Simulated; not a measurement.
## TaRu: the effect of functional

The system is TaRu.

```
Ta Ru
1.0
     3.20811    0.00000    0.00000
     0.00000    3.20811    0.00000
     0.00000    0.00000    3.20811
Ta Ru
1 1
Direct
  0.50000 0.50000 0.50000
  0.00000 0.00000 0.00000
```

The cell isn't the ideal one: volume scaled by 1.02.

Alike in all runs:

```yaml
Program: an electronic-structure code
Task: single point
Potentials_or_basis: built-in PAW
k_mesh: 8 × 8 × 8
Occupations: fermi-dirac, width 0.05 eV
Spin: no spin polarisation
```

```csv
functional,cutoff,pressure (GPa)
LDA,420 eV (not typed: the program's choice for these potentials),-19.9
PBEsol,420 eV (not typed: the program's choice for these potentials),?
r2SCAN,500 eV (not typed: the program's choice for these potentials),-11.9
```

Problem. What does the run with functional PBEsol give?

Solution. Pressure -15.0 GPa.

Caveats: the PAW data sets come from PBE, with cores solved anew for the run's functional, which leaves a small shift of forces and pressure.

Wall-clock times with 2 atoms in the input: LDA single point, 4.6 s; PBEsol single point, 6 s; r2SCAN single point, 11 s. They ran on 2 threads of Intel Xeon at 2.5 GHz (Skylake/Cascade Lake). Each time covers all that its run computed. The hosts were shared, so the times are rough. The program was a development build.
